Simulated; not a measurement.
**What DFT gives for Ti₃Hg**

```yaml
crystal:
  lattice:
    - [5.18123, 0.00000, 0.00000]
    - [0.00000, 5.18123, 0.00000]
    - [0.00000, 0.00000, 5.18123]
  atoms:
    - { symbol: Ti, position: [0.25000, 0.00000, 0.50000] }
    - { symbol: Ti, position: [0.50000, 0.75000, 0.00000] }
    - { symbol: Ti, position: [0.75000, 0.00000, 0.50000] }
    - { symbol: Ti, position: [0.50000, 0.25000, 0.00000] }
    - { symbol: Ti, position: [0.00000, 0.50000, 0.75000] }
    - { symbol: Ti, position: [0.00000, 0.50000, 0.25000] }
    - { symbol: Hg, position: [0.00000, 0.00000, 0.00000] }
    - { symbol: Hg, position: [0.50000, 0.50000, 0.50000] }
```

Method: PBE, no spin polarisation; PAW, plane waves to 420 eV, 7×7×7 Γ-centred mesh, fermi-dirac occupations (width 0.0189 eV), atoms fixed.

Task: Is it stable against the elements?

Result: -0.12 eV an atom against the elements' usual phases (free molecules for gases, crystals otherwise, with no correction for O₂ or N₂), so it is bound against them; other compounds may still compete. Relaxing would lower it.

Task: What do density and ELF say about some of the short contacts?

Result: Ti–Ti at 2.59 Å: least valence density 0.29 e/Å³ and ELF 0.21 there. Ti–Hg at 2.90 Å: least valence density 0.22 e/Å³ and ELF 0.15 there. Both are smooth PAW fields, read partly inside the augmentation spheres.

Task: Metal or insulator?

Result: It is a metal, with about 6.8 states/eV a cell as the mean within 0.25 eV of the Fermi level, mostly Ti d (88 %).

Task: What does the stress say?

Result: The pressure is 0.9 GPa (compression positive), so with the atoms held at these fractions the cell would first expand.

Task: Which element gives electrons and which takes them?

Result: Bader charges in e: Ti +0.67, Hg -2.00. In the mean Ti gives up most and Hg takes most.

Origin: a database entry at a rescaled volume.

Timing: the run behind this (8 atoms in its input) needed 52 s of wall time on one thread (processor not recorded). The program was a development build.
